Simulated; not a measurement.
Run times of several calculations on LiCaGaF6

Cell: 18 atoms, space group P-31c, a = 5.170 Å, b = 5.170 Å, c = 9.878 Å, α = 90.00°, β = 90.00°, γ = 120.00°.

All runs are DFT with the program on 1 thread of Arm Neoverse V1 (aarch64; 8 cores open to the job, memory cap 2.5 GiB, no GPU), a shared host.

(1) Rank the runs by wall time, shortest first.
A. single point, PBE, 550 eV, 5×5×2 k-points, smearing 0.02 eV
B. single point, r2SCAN, 500 eV, 5×5×2 k-points, smearing 0.02 eV
C. single point, PBE, 420 eV, 5×5×2 k-points, smearing 0.02 eV

Results:

(1) C (20 s, 0.6 GiB), A (33 s, 0.7 GiB), B (46 s, 1.1 GiB).
